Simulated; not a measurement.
## AuCu3-type ScPt₃

**What was measured.** A cell as deposited of cubic ScPt3 (space group Pm-3m), temperature not stated, from the Crystallography Open Database (1967), has a = 3.954 Å and 15.45 Å³/atom.

Method: PBE, scalar-relativistic; no spin polarisation; PAW, 420 eV, Γ-centred 8×8×8 mesh, 0.05 eV Gaussian smearing. The datasets are the program's generated set soft_2.

```yaml
crystal:
  lattice:
    - [4.00641, 0.00000, 0.00000]
    - [0.00000, 4.00641, 0.00000]
    - [0.00000, 0.00000, 4.00641]
  atoms:
    - { symbol: Sc, position: [0.00000, 0.00000, 0.00000] }
    - { symbol: Pt, position: [0.00000, 0.50000, 0.50000] }
    - { symbol: Pt, position: [0.50000, 0.50000, 0.00000] }
    - { symbol: Pt, position: [0.50000, 0.00000, 0.50000] }
```

The start was a prototype's sites filled with these elements; the Crystallography Open Database holds the compound in this structure.

The geometry was relaxed with PBE and stays fixed; the gap of the first row includes a band path, the others are on their meshes. A negative pressure means that the level wants a smaller cell.

```tsv
level	k-mesh	gap (eV)	P (GPa)	rough cost (core-min)
PBE	8×8×8	metal	0.0	–
LDA	8×8×8	metal	-13.2	0.1
PBEsol	8×8×8	metal	-8.4	0.1
PBE with spin–orbit coupling	8×8×8	metal	-0.6	1
```

Q: Give the gap and the pressure for r²SCAN (8×8×8, 500 eV).

A: Gap zero (metallic), pressure -4.2 GPa; cost of the order of 14 core-seconds.

**Why the levels differ.**

To first order a pressure P at this geometry moves the equilibrium volume by ΔV/V ≈ P/B0, with B0 = 195 GPa from PBE's equation of state: PBE with spin–orbit coupling −0.60/195.5 = −0.3 %, about 16.0 Å³/atom; r²SCAN −4.22/195.5 = −2.2 %, about 15.7 Å³/atom; PBEsol −8.36/195.5 = −4.3 %, about 15.4 Å³/atom; LDA −13.16/195.5 = −6.7 %, about 15.0 Å³/atom (from 16.08). These are estimates, not relaxations, and those over 6 % overshoot where the cell shrinks, since it stiffens.

The database's cell has 15.45 Å³/atom; among these estimates PBEsol comes closest.

The pressures rise from LDA over PBEsol to PBE. The gradient terms favour an uneven density and so weaken the binding; PBEsol's are smaller than PBE's, and LDA has none.

**Comparison.** The computed cell (4.006 Å, 16.08 Å³/atom) differs from the database's by +4.0 % in volume, about +1.3 % in length. PBE usually overestimates volumes by a few per cent. Spin–orbit coupling, left out, also moves the volume of such heavy elements' compounds.

Pressures are a third of the stress tensor's trace; costs are rough, on shared cores (Arm Neoverse V1).
